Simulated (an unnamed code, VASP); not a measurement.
## TiS: VASP beside the unnamed code

File INCAR:

```
PREC = Accurate ; ENCUT = 520
EDIFF = 1E-7 ; ISMEAR = -1
SIGMA = 0.05 ; LREAL = F
LASPH = T ; NELM = 60
ALGO = Fast ; ISIF = 2
LWAVE = F ; LCHARG = F
GGA = PS ; NBANDS = 16
```

KPOINTS

```
Automatic mesh
0
Gamma
  13 13 11
```

File POSCAR:

```
TiS
1.0
    3.2671707815      0.0000000000      0.0000000000
   -1.6335853908      2.8294528953      0.0000000000
    0.0000000000      0.0000000000      3.2170621100
Ti S
1 1
Direct
    0.6666666667      0.3333333333      0.0000000000
    0.0000000000      0.0000000000      0.5000000000
```

Input for the unnamed code:

```yaml
crystal:
  lattice:
    - [3.2671707815, 0.0, 0.0]
    - [-1.6335853908, 2.8294528953, 0.0]
    - [0.0, 0.0, 3.21706211]
  atoms:
    - { symbol: Ti, position: [0.6666666667, 0.3333333333, 0.0] }
    - { symbol: S, position: [0.0, 0.0, 0.5] }
kpoints:
  mp_grid: { grid: [13, 13, 11] }
  band_path:
    path:
      - [0.0, 0.0, 0.0]
      - [0.5, 0.0, 0.0]
      - [0.3333333333, 0.3333333333, 0.0]
      - [0.0, 0.0, 0.0]
      - [0.0, 0.0, 0.5]
      - [0.5, 0.0, 0.5]
      - [0.3333333333, 0.3333333333, 0.5]
      - [0.0, 0.0, 0.5]
      - [0.5, 0.0, 0.5]
    npoints: 14
scf:
  occupations: { method: fermi_dirac, width: 0.05 }
hamiltonian:
  xc: pbesol
  pseudopotentials: { kind: all_electron, lapw: { basis_error: 0.00025 } }
output:
  forces: true
  stress: true
  eigenvalues: true
  populations: true
  dos: { projected: true, de: 0.2, e_range: [-14, 8] }
```

The cell comes from a database or a generator and needn't be the stable form of this composition.

Alike in both runs: task single point; functional PBEsol; k mesh 13 × 13 × 11; occupations fermi-dirac, width 0.05 eV; no spin polarisation.

|  | VASP | unnamed code |
| --- | --- | --- |
| version | VASP 6.6.1 | unnamed code |
| potentials or method | VASP PAW PBE potentials, release 64 (Ti_sv, S) | all-electron LAPW, scalar-relativistic |
| plane-wave cutoff (eV) | 520 | see its input |

```tsv
	VASP	unnamed code	unnamed code less VASP
pressure (GPa)	-5.3	-5.5	-0.20
largest component of the traceless stress (GPa)	0.34	0.41	+0.077
```

The unnamed code ran all-electron here, so the differences hold the error of VASP's frozen core and of both bases.

Caveats: the PAW data sets were made with another functional, which shifts forces and pressure a little (VASP).

Cost of the runs:

|  | VASP | unnamed code |
| --- | --- | --- |
| wall time | not given | 27 s |
| run on | 1 core | 1 thread |
| processor | AMD EPYC 7571 | Intel Xeon Platinum 8488C (Sapphire Rapids) |
| launch command | `mpirun -np 1 vasp_std > vasp.out` | `dft run input.yaml --threads 1 --pin off --max-ram 2048MiB --backend cpu --events-out ev --progress --plain --runs-dir out` |

Each time is that of a single run on a shared host, so it is rough. A run may also have computed things that aren't shown. The unnamed code was a development build.
